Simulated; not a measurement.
**NaTiS2: a single-point run**

Wanted: a converged single-point run for NaTiS2, and a check of what comes out. The structure is shown as the input types it.

Program: an electronic-structure code. Level of theory: DFT, PBE, all-electron LAPW, scalar-relativistic. These are calculated values, not measurements.

## Step 1: The structure to begin with

Symmetry: R-3m, No. 166, trigonal system. The conventional cell has a = 3.469 Å, b = 3.469 Å, c = 20.580 Å, α = 90.00°, β = 90.00°, γ = 120.00°. Na (site symmetry -3m) has 6 S at 2.98 Å as nearest neighbours. Ti (site symmetry -3m) has 6 S at 2.35 Å as nearest neighbours. S (site symmetry 3m) is surrounded by 3 Ti at 2.35 Å and 3 Na at 2.98 Å.

Coordinates:

```cif
data_structure
_symmetry_space_group_name_H-M 'P 1'
_symmetry_Int_Tables_number 1
_cell_length_a 7.1464
_cell_length_b 7.1464
_cell_length_c 7.1464
_cell_angle_alpha 28.093
_cell_angle_beta 28.093
_cell_angle_gamma 28.093
_cell_volume 71.49
loop_
_atom_site_label
_atom_site_type_symbol
_atom_site_fract_x
_atom_site_fract_y
_atom_site_fract_z
_atom_site_occupancy
Na1 Na 0.50000 0.50000 0.50000 1
Ti1 Ti 0.00000 0.00000 0.00000 1
S1 S 0.27400 0.27400 0.27400 1
S2 S 0.72600 0.72600 0.72600 1
```

## Step 2: The calculation

Input file input.yaml:

```yaml
crystal:
  lattice:
    - [1.7344995398, 1.0014137762, 6.86]
    - [-1.7344995398, 1.0014137762, 6.86]
    - [0.0, -2.0028275524, 6.86]
  atoms:
    - { symbol: Na, position: [0.5, 0.5, 0.5] }
    - { symbol: Ti, position: [0.0, 0.0, 0.0] }
    - { symbol: S, position: [0.274, 0.274, 0.274] }
    - { symbol: S, position: [0.726, 0.726, 0.726] }
kpoints:
  mp_grid: { grid: [3, 3, 3] }
scf:
  occupations: { method: fermi_dirac, width: 0.08 }
  max_iter: 5
hamiltonian:
  xc: pbe
  pseudopotentials: { kind: all_electron, lapw: { basis_error: 0.001 } }
output:
  forces: true
  stress: true
  eigenvalues: true
```

Run with:

```sh
dft run input.yaml --threads 1 --pin off --max-ram 4096MiB --backend cpu --events-out ev --progress --plain --runs-dir out
```

**Question.** How will this run end, and is anything wrong with its input?

No self-consistency after 5 cycles. The density residual dr2 fell from 2.96 to 0.0366 eV (threshold 1.0e-7) and was still falling. Its numbers are not properties of the system.

Look at the input: scf.max_iter is 5. The run was allowed too few self-consistency cycles to reach its threshold.

Fix: delete scf.max_iter (the default then holds).

Of two timed runs behind this (inputs of 4 atoms; 1 unconverged or failed), the shorter lasted 3.4 s of wall time and the longer 6.5 s, on one thread of Intel Xeon at 2.7 GHz. The hosts were shared, and the program was a development build.
